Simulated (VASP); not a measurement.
Runs of VASP 6.6.1 on TeO2. Symmetry: P4_12_12, No. 92, tetragonal system. Conventional cell: a = 4.816 Å, b = 4.816 Å, c = 7.439 Å, α = 90.00°, β = 90.00°, γ = 90.00°. Te (site symmetry 2) has 4 O at 1.92 to 2.13 Å as nearest neighbours. Around O (site symmetry 1) lie 2 Te at 1.92 to 2.13 Å. The cell is a database's computed one.

```tsv
level	potentials or basis	k mesh	cutoff (eV)	smearing	gap on the mesh (eV)	pressure (GPa)	largest force (eV/Å)
PBEsol	VASP PAW PBE potentials, release 64 (Te, O)	4 × 4 × 4	520	gaussian 0.5 eV	2.88	0.2	0.01
r2SCAN	VASP PAW PBE potentials, release 64 (Te, O)	4 × 4 × 4	520	gaussian 0.02 eV	(b)	-1.2	0.59
PBEsol	VASP PAW PBE potentials, release 64 (Te, O)	6 × 6 × 4	520	gaussian 0.02 eV	(a)	0.2	0.01
PBEsol	VASP PAW PBE potentials, release 64 (Te, O_h)	4 × 4 × 4	900	gaussian 0.02 eV	2.88	-0.4	0.06
PBEsol	VASP PAW PBE potentials, release 64 (Te, O)	4 × 4 × 4	700	gaussian 0.02 eV	2.88	0.0	-
```

Alike in all rows: task single point; no spin polarisation; cell as given.

Estimate the missing entries.

(a) 2.92; (b) 3.32.

Caveats: the PAW data sets were made with another functional, which shifts forces and pressure a little; spin-orbit coupling is left out, which moves the levels of the heavy elements; the cutoff is under 1.25 times the usual one of these potentials, so pressure, stress and relaxed cells hold a basis-set (Pulay) error (some runs).

A k mesh can miss the band edges, and the runs leave out spin-orbit coupling on Te.

Wall time of the runs with 12 atoms in the input: PBEsol single point (4 runs), 81 s to 3.7 min each; r2SCAN single point, 4.7 min. They ran on one MPI rank of Intel Xeon 6975P-C (Granite Rapids). Launch command: `mpirun -np 1 vasp_std > vasp.out`. Each time covers all that its run computed. The hosts were shared with other jobs.
